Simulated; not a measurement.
A relaxation computed with an electronic-structure code, from input to last step.

```yaml
crystal:
  lattice:
    - [6.9715923952, -6.9715923952, 0.0]
    - [6.9715923952, 6.9715923952, 0.0]
    - [0.0, 0.0, 10.8432918914]
  atoms:
    - { symbol: Ge, position: [0.25, 0.25, 0.5] }
    - { symbol: Ge, position: [0.75, 0.25, 0.5] }
    - { symbol: Ge, position: [0.5, 0.5, 0.5] }
    - { symbol: Ge, position: [0.25, 0.75, 0.5] }
    - { symbol: Ge, position: [0.0, 0.5, 0.5] }
    - { symbol: Ge, position: [0.75, 0.75, 0.5] }
    - { symbol: Ge, position: [0.5, 0.0, 0.5] }
    - { symbol: Ge, position: [0.0, 0.0, 0.5] }
    - { symbol: Ge, position: [0.0, 0.25, 0.0] }
    - { symbol: Ge, position: [0.5, 0.25, 0.0] }
    - { symbol: Ge, position: [0.25, 0.5, 0.0] }
    - { symbol: Ge, position: [0.0, 0.75, 0.0] }
    - { symbol: Ge, position: [0.75, 0.5, 0.0] }
    - { symbol: Ge, position: [0.5, 0.75, 0.0] }
    - { symbol: Ge, position: [0.25, 0.0, 0.0] }
    - { symbol: Ge, position: [0.75, 0.0, 0.0] }
    - { symbol: Ge, position: [0.125, 0.375, 0.8686580739] }
    - { symbol: S, position: [0.625, 0.375, 0.8686580739] }
    - { symbol: S, position: [0.375, 0.625, 0.8686580739] }
    - { symbol: S, position: [0.125, 0.875, 0.8686580739] }
    - { symbol: S, position: [0.875, 0.625, 0.8686580739] }
    - { symbol: S, position: [0.625, 0.875, 0.8686580739] }
    - { symbol: S, position: [0.375, 0.125, 0.8686580739] }
    - { symbol: S, position: [0.875, 0.125, 0.8686580739] }
    - { symbol: S, position: [0.875, 0.125, 0.3686580739] }
    - { symbol: S, position: [0.375, 0.125, 0.3686580739] }
    - { symbol: S, position: [0.125, 0.375, 0.3686580739] }
    - { symbol: S, position: [0.875, 0.625, 0.3686580739] }
    - { symbol: S, position: [0.625, 0.375, 0.3686580739] }
    - { symbol: S, position: [0.375, 0.625, 0.3686580739] }
    - { symbol: S, position: [0.125, 0.875, 0.3686580739] }
    - { symbol: S, position: [0.625, 0.875, 0.3686580739] }
    - { symbol: S, position: [0.125, 0.125, 0.6313419261] }
    - { symbol: S, position: [0.625, 0.125, 0.6313419261] }
    - { symbol: S, position: [0.375, 0.375, 0.6313419261] }
    - { symbol: S, position: [0.125, 0.625, 0.6313419261] }
    - { symbol: S, position: [0.875, 0.375, 0.6313419261] }
    - { symbol: S, position: [0.625, 0.625, 0.6313419261] }
    - { symbol: S, position: [0.375, 0.875, 0.6313419261] }
    - { symbol: S, position: [0.875, 0.875, 0.6313419261] }
    - { symbol: S, position: [0.875, 0.375, 0.1313419261] }
    - { symbol: S, position: [0.375, 0.375, 0.1313419261] }
    - { symbol: S, position: [0.125, 0.625, 0.1313419261] }
    - { symbol: S, position: [0.875, 0.875, 0.1313419261] }
    - { symbol: S, position: [0.625, 0.625, 0.1313419261] }
    - { symbol: S, position: [0.375, 0.875, 0.1313419261] }
    - { symbol: S, position: [0.125, 0.125, 0.1313419261] }
    - { symbol: S, position: [0.625, 0.125, 0.1313419261] }
  host:
    lattice:
      - [3.4857961976, 0.0, 0.0]
      - [0.0, 3.4857961976, 0.0]
      - [0.0, 0.0, 10.8432918914]
    atoms:
      - { symbol: Ge, position: [0.0, 0.0, 0.5] }
      - { symbol: Ge, position: [0.5, 0.5, 0.0] }
      - { symbol: S, position: [0.0, 0.5, 0.8686580739] }
      - { symbol: S, position: [0.0, 0.5, 0.3686580739] }
      - { symbol: S, position: [0.5, 0.0, 0.6313419261] }
      - { symbol: S, position: [0.5, 0.0, 0.1313419261] }
basis:
  ecutwfc: 420
  xc_grid: 2
kpoints:
  mp_grid: { grid: [2, 2, 2], shift: [0.5, 0.5, 0.5] }
hamiltonian:
  xc: pbe
  dispersion: d3bj
scf:
  occupations: { method: gaussian, width: 0.01 }
output:
  forces: true
  stress: false
  eigenvalues: true
  charged_corrections:
    defect_position: [0.125, 0.375, 0.86865807]
    epsilon: [[11.2587, 0.0, 0.0], [0.0, 11.2587, 0.0], [0.0, 0.0, 6.0565]]
  write_density: true
  write_potential: true
  elf: true
  volumetric_format: npy
relax:
  adjacent_minimum: "off"
  f_tol: 0.025
  max_steps: 45
```

```bash
dft run input.yaml --threads 4 --pin off --max-ram 6144MiB --backend cpu --events-out ev --progress --plain --runs-dir out
```

Method: DFT PBE+D3(BJ), scalar-relativistic, plane waves, PAW.

The cell holds a point defect: Ge on a S site (d), neutral.

Of 10 frames 4 are shown, positions in Å and forces in eV/Å; the SCF threshold varies from step to step.

```xyz
48
Lattice="6.9716 -6.9716 0.0000 6.9716 6.9716 0.0000 0.0000 0.0000 10.8433" Properties=species:S:1:pos:R:3:forces:R:3 pbc="T T T" step=1 free_energy_over_end_meV_per_atom=25.99
Ge    3.4858    0.0000    5.4216    0.0000    0.0040   -0.0362
Ge    6.9716   -3.4858    5.4216   -0.0169    0.0400   -0.0349
Ge    6.9716    0.0000    5.4216    0.0169   -0.0400   -0.0349
Ge    6.9716    3.4858    5.4216    0.0169    0.0400   -0.0349
Ge    3.4858    3.4858    5.4216    0.0000   -0.0040   -0.0362
Ge   10.4574    0.0000    5.4216    0.0000   -0.0182   -0.0069
Ge    3.4858   -3.4858    5.4216    0.0000    0.0182   -0.0069
Ge    0.0000    0.0000    5.4216   -0.0169   -0.0400   -0.0349
Ge    1.7429    1.7429    0.0000   -1.5905    0.0000    1.3547
Ge    5.2287   -1.7429    0.0000    0.3597    0.0973    0.4551
Ge    5.2287    1.7429    0.0000    1.5905    0.0000    1.3547
Ge    5.2287    5.2287    0.0000    0.3597   -0.0973    0.4551
Ge    8.7145   -1.7429    0.0000   -0.3597   -0.0973    0.4551
Ge    8.7145    1.7429    0.0000   -0.1647    0.0000   -0.2105
Ge    1.7429   -1.7429    0.0000   -0.3597    0.0973    0.4551
Ge    5.2287   -5.2287    0.0000    0.1647    0.0000   -0.2105
Ge    3.4858    1.7429    9.4191    0.0000    0.0000   -4.1668
S     6.9716   -1.7429    9.4191    0.0000    0.0000   -0.0940
S     6.9716    1.7429    9.4191    0.4585    0.0000    0.2140
S     6.9716    5.2287    9.4191    0.0000    0.0000   -0.0940
S    10.4574   -1.7429    9.4191    0.0000   -0.6143   -0.3421
S    10.4574    1.7429    9.4191    0.0000    0.0000    0.0467
S     3.4858   -1.7429    9.4191    0.0000    0.6143   -0.3421
S     6.9716   -5.2287    9.4191   -0.4585    0.0000    0.2140
S     6.9716   -5.2287    3.9975    0.0111    0.0000    0.0026
S     3.4858   -1.7429    3.9975    0.0000    0.0072    0.0190
S     3.4858    1.7429    3.9975    0.0000    0.0000    0.0104
S    10.4574   -1.7429    3.9975    0.0000   -0.0072    0.0190
S     6.9716   -1.7429    3.9975    0.0000    0.0000   -0.0146
S     6.9716    1.7429    3.9975   -0.0111    0.0000    0.0026
S     6.9716    5.2287    3.9975    0.0000    0.0000   -0.0146
S    10.4574    1.7429    3.9975    0.0000    0.0000    0.0015
S     1.7429    0.0000    6.8458    0.0106    0.0319    0.0271
S     5.2287   -3.4858    6.8458   -0.0135   -0.0190    0.0015
S     5.2287    0.0000    6.8458   -0.0106    0.0319    0.0271
S     5.2287    3.4858    6.8458   -0.0106   -0.0319    0.0271
S     8.7145   -3.4858    6.8458    0.0106   -0.0319    0.0271
S     8.7145    0.0000    6.8458    0.0135    0.0190    0.0015
S     8.7145    3.4858    6.8458    0.0135   -0.0190    0.0015
S    12.2003    0.0000    6.8458   -0.0135    0.0190    0.0015
S     8.7145   -3.4858    1.4242   -0.1754    0.4233    0.1977
S     5.2287    0.0000    1.4242    0.1754   -0.4233    0.1977
S     5.2287    3.4858    1.4242    0.1754    0.4233    0.1977
S    12.2003    0.0000    1.4242   -0.0320   -0.0453   -0.0624
S     8.7145    0.0000    1.4242    0.0320   -0.0453   -0.0624
S     8.7145    3.4858    1.4242    0.0320    0.0453   -0.0624
S     1.7429    0.0000    1.4242   -0.1754   -0.4233    0.1977
S     5.2287   -3.4858    1.4242   -0.0320    0.0453   -0.0624
48
Lattice="6.9716 -6.9716 0.0000 6.9716 6.9716 0.0000 0.0000 0.0000 10.8433" Properties=species:S:1:pos:R:3:forces:R:3 pbc="T T T" step=4 free_energy_over_end_meV_per_atom=0.65
Ge    3.4858   -0.0057    5.3799    0.0000    0.0246    0.0295
Ge    6.9504   -3.4855    5.3858    0.0287    0.0122    0.0300
Ge    6.9927   -0.0003    5.3858   -0.0287   -0.0122    0.0300
Ge    6.9927    3.4861    5.3858   -0.0287    0.0122    0.0300
Ge    3.4858    3.4915    5.3799    0.0000   -0.0246    0.0295
Ge   10.4574    0.0002    5.3990    0.0000   -0.0052    0.0063
Ge    3.4858   -3.4860    5.3990    0.0000    0.0052    0.0063
Ge   -0.0211   -0.0003    5.3858    0.0287   -0.0122    0.0300
Ge    1.7181    1.7429    0.0138    0.1732    0.0000    0.0054
Ge    5.2665   -1.6546    0.0845   -0.0545   -0.0449    0.0057
Ge    5.2535    1.7429    0.0138   -0.1732    0.0000    0.0054
Ge    5.2665    5.1404    0.0845   -0.0545    0.0449    0.0057
Ge    8.6767   -1.8312    0.0845    0.0545    0.0449    0.0057
Ge    8.7402    1.7429    0.0106    0.0656    0.0000   -0.0084
Ge    1.7051   -1.6546    0.0845    0.0545   -0.0449    0.0057
Ge    5.2030   -5.2287    0.0106   -0.0656    0.0000   -0.0084
Ge    3.4858    1.7429    9.0360    0.0000    0.0000    0.1751
S     6.9716   -1.7429    9.4634    0.0000    0.0000   -0.0426
S     7.0484    1.7429    9.4644   -0.0880    0.0000   -0.0398
S     6.9716    5.2287    9.4634    0.0000    0.0000   -0.0426
S    10.4574   -2.1809    9.5013    0.0000   -0.0321   -0.0109
S    10.4574    1.7429    9.4200    0.0000    0.0000   -0.0041
S     3.4858   -1.3049    9.5013    0.0000    0.0321   -0.0109
S     6.8948   -5.2287    9.4644    0.0880    0.0000   -0.0398
S     6.9670   -5.2287    3.9645   -0.0172    0.0000    0.0140
S     3.4858   -1.7481    3.9674    0.0000   -0.0075    0.0033
S     3.4858    1.7429    3.9674    0.0000    0.0000   -0.0040
S    10.4574   -1.7377    3.9674    0.0000    0.0075    0.0033
S     6.9716   -1.7429    3.9636    0.0000    0.0000    0.0246
S     6.9762    1.7429    3.9645    0.0172    0.0000    0.0140
S     6.9716    5.2287    3.9636    0.0000    0.0000    0.0246
S    10.4574    1.7429    3.9743    0.0000    0.0000    0.0008
S     1.7356   -0.0094    6.8052    0.0032    0.0036    0.0039
S     5.2241   -3.4906    6.8258   -0.0038    0.0207   -0.0010
S     5.2360   -0.0094    6.8052   -0.0032    0.0036    0.0039
S     5.2360    3.4952    6.8052   -0.0032   -0.0036    0.0039
S     8.7072   -3.4764    6.8052    0.0032   -0.0036    0.0039
S     8.7190    0.0048    6.8258    0.0038   -0.0207   -0.0010
S     8.7190    3.4810    6.8258    0.0038    0.0207   -0.0010
S    12.1957    0.0048    6.8258   -0.0038   -0.0207   -0.0010
S     8.6009   -3.5197    1.5304    0.0577    0.0242   -0.0526
S     5.3423    0.0339    1.5304   -0.0577   -0.0242   -0.0526
S     5.3423    3.4519    1.5304   -0.0577    0.0242   -0.0526
S    12.1559   -0.0260    1.4213   -0.0973    0.0204   -0.0185
S     8.7589   -0.0260    1.4213    0.0973    0.0204   -0.0185
S     8.7589    3.5118    1.4213    0.0973   -0.0204   -0.0185
S     1.6293    0.0339    1.5304    0.0577   -0.0242   -0.0526
S     5.1843   -3.4598    1.4213   -0.0973   -0.0204   -0.0185
48
Lattice="6.9716 -6.9716 0.0000 6.9716 6.9716 0.0000 0.0000 0.0000 10.8433" Properties=species:S:1:pos:R:3:forces:R:3 pbc="T T T" step=7 free_energy_over_end_meV_per_atom=0.24
Ge    3.4858   -0.0035    5.3835    0.0000    0.0062    0.0089
Ge    6.9533   -3.4847    5.3910    0.0100    0.0013    0.0151
Ge    6.9899   -0.0011    5.3910   -0.0100   -0.0013    0.0151
Ge    6.9899    3.4869    5.3910   -0.0100    0.0013    0.0151
Ge    3.4858    3.4893    5.3835    0.0000   -0.0062    0.0089
Ge   10.4574   -0.0010    5.4018    0.0000   -0.0036    0.0039
Ge    3.4858   -3.4848    5.4018    0.0000    0.0036    0.0039
Ge   -0.0183   -0.0011    5.3910    0.0100   -0.0013    0.0151
Ge    1.7346    1.7429    0.0219    0.0431    0.0000    0.0184
Ge    5.2617   -1.6601    0.0791   -0.0105   -0.0223   -0.0055
Ge    5.2370    1.7429    0.0219   -0.0431    0.0000    0.0184
Ge    5.2617    5.1459    0.0791   -0.0105    0.0223   -0.0055
Ge    8.6815   -1.8257    0.0791    0.0105    0.0223   -0.0055
Ge    8.7416    1.7429   -0.0023    0.0025    0.0000   -0.0263
Ge    1.7099   -1.6601    0.0791    0.0105   -0.0223   -0.0055
Ge    5.2016   -5.2287   -0.0023   -0.0025    0.0000   -0.0263
Ge    3.4858    1.7429    9.0511    0.0000    0.0000    0.0479
S     6.9716   -1.7429    9.4603    0.0000    0.0000   -0.0152
S     7.0319    1.7429    9.4662   -0.0382    0.0000   -0.0006
S     6.9716    5.2287    9.4603    0.0000    0.0000   -0.0152
S    10.4574   -2.1898    9.4957    0.0000   -0.0230   -0.0278
S    10.4574    1.7429    9.4055    0.0000    0.0000   -0.0314
S     3.4858   -1.2960    9.4957    0.0000    0.0230   -0.0278
S     6.9113   -5.2287    9.4662    0.0382    0.0000   -0.0006
S     6.9640   -5.2287    3.9699   -0.0059    0.0000    0.0123
S     3.4858   -1.7474    3.9705    0.0000   -0.0017    0.0071
S     3.4858    1.7429    3.9680    0.0000    0.0000    0.0053
S    10.4574   -1.7384    3.9705    0.0000    0.0017    0.0071
S     6.9716   -1.7429    3.9684    0.0000    0.0000    0.0127
S     6.9791    1.7429    3.9699    0.0059    0.0000    0.0123
S     6.9716    5.2287    3.9684    0.0000    0.0000    0.0127
S    10.4574    1.7429    3.9779    0.0000    0.0000    0.0064
S     1.7374   -0.0073    6.8093    0.0031    0.0059    0.0088
S     5.2244   -3.4866    6.8283   -0.0010    0.0087    0.0085
S     5.2341   -0.0073    6.8093   -0.0031    0.0059    0.0088
S     5.2341    3.4931    6.8093   -0.0031   -0.0059    0.0088
S     8.7090   -3.4785    6.8093    0.0031   -0.0059    0.0088
S     8.7188    0.0008    6.8283    0.0010   -0.0087    0.0085
S     8.7188    3.4850    6.8283    0.0010    0.0087    0.0085
S    12.1960    0.0008    6.8283   -0.0010   -0.0087    0.0085
S     8.6087   -3.5125    1.5267    0.0234    0.0114   -0.0100
S     5.3344    0.0267    1.5267   -0.0234   -0.0114   -0.0100
S     5.3344    3.4591    1.5267   -0.0234    0.0114   -0.0100
S    12.1389   -0.0208    1.4135   -0.0254    0.0064   -0.0206
S     8.7759   -0.0208    1.4135    0.0254    0.0064   -0.0206
S     8.7759    3.5066    1.4135    0.0254   -0.0064   -0.0206
S     1.6372    0.0267    1.5267    0.0234   -0.0114   -0.0100
S     5.1673   -3.4650    1.4135   -0.0254   -0.0064   -0.0206
48
Lattice="6.9716 -6.9716 0.0000 6.9716 6.9716 0.0000 0.0000 0.0000 10.8433" Properties=species:S:1:pos:R:3:forces:R:3 pbc="T T T" step=10 free_energy_over_end_meV_per_atom=0.00
Ge    3.4858   -0.0029    5.3937    0.0000    0.0015    0.0022
Ge    6.9553   -3.4845    5.4090    0.0013   -0.0003    0.0018
Ge    6.9879   -0.0013    5.4090   -0.0013    0.0003    0.0018
Ge    6.9879    3.4871    5.4090   -0.0013   -0.0003    0.0018
Ge    3.4858    3.4887    5.3937    0.0000   -0.0015    0.0022
Ge   10.4574   -0.0016    5.4213    0.0000    0.0022    0.0030
Ge    3.4858   -3.4842    5.4213    0.0000   -0.0022    0.0030
Ge   -0.0163   -0.0013    5.4090    0.0013    0.0003    0.0018
Ge    1.7447    1.7429    0.0437   -0.0006    0.0000    0.0002
Ge    5.2603   -1.6594    0.0596    0.0012    0.0014    0.0004
Ge    5.2269    1.7429    0.0437    0.0006    0.0000    0.0002
Ge    5.2603    5.1452    0.0596    0.0012   -0.0014    0.0004
Ge    8.6829   -1.8264    0.0596   -0.0012   -0.0014    0.0004
Ge    8.7412    1.7429   -0.0505   -0.0030    0.0000    0.0015
Ge    1.7113   -1.6594    0.0596   -0.0012    0.0014    0.0004
Ge    5.2020   -5.2287   -0.0505    0.0030    0.0000    0.0015
Ge    3.4858    1.7429    9.0745    0.0000    0.0000   -0.0001
S     6.9716   -1.7429    9.4417    0.0000    0.0000   -0.0024
S     7.0007    1.7429    9.4569    0.0036    0.0000    0.0008
S     6.9716    5.2287    9.4417    0.0000    0.0000   -0.0024
S    10.4574   -2.2211    9.4799    0.0000   -0.0003   -0.0059
S    10.4574    1.7429    9.3530    0.0000    0.0000   -0.0001
S     3.4858   -1.2647    9.4799    0.0000    0.0003   -0.0059
S     6.9425   -5.2287    9.4569   -0.0036    0.0000    0.0008
S     6.9593   -5.2287    3.9876    0.0001    0.0000    0.0017
S     3.4858   -1.7514    3.9852    0.0000    0.0004    0.0000
S     3.4858    1.7429    3.9760    0.0000    0.0000    0.0018
S    10.4574   -1.7344    3.9852    0.0000   -0.0004    0.0000
S     6.9716   -1.7429    3.9863    0.0000    0.0000   -0.0009
S     6.9839    1.7429    3.9876   -0.0001    0.0000    0.0017
S     6.9716    5.2287    3.9863    0.0000    0.0000   -0.0009
S    10.4574    1.7429    3.9984    0.0000    0.0000    0.0015
S     1.7414   -0.0016    6.8233   -0.0004    0.0005   -0.0024
S     5.2263   -3.4819    6.8466   -0.0023    0.0006    0.0013
S     5.2302   -0.0016    6.8233    0.0004    0.0005   -0.0024
S     5.2302    3.4874    6.8233    0.0004   -0.0005   -0.0024
S     8.7130   -3.4842    6.8233   -0.0004   -0.0005   -0.0024
S     8.7169   -0.0039    6.8466    0.0023   -0.0006    0.0013
S     8.7169    3.4897    6.8466    0.0023    0.0006    0.0013
S    12.1979   -0.0039    6.8466   -0.0023   -0.0006    0.0013
S     8.6080   -3.4973    1.5284    0.0009   -0.0037    0.0000
S     5.3352    0.0115    1.5284   -0.0009    0.0037    0.0000
S     5.3352    3.4743    1.5284   -0.0009   -0.0037    0.0000
S    12.1281   -0.0125    1.3763    0.0000    0.0081   -0.0020
S     8.7867   -0.0125    1.3763    0.0000    0.0081   -0.0020
S     8.7867    3.4983    1.3763    0.0000   -0.0081   -0.0020
S     1.6364    0.0115    1.5284    0.0009    0.0037    0.0000
S     5.1565   -3.4733    1.3763    0.0000   -0.0081   -0.0020
```

It took 9.4 min on 4 threads of Arm Neoverse N1 (shared host), peak memory 2.7 GiB.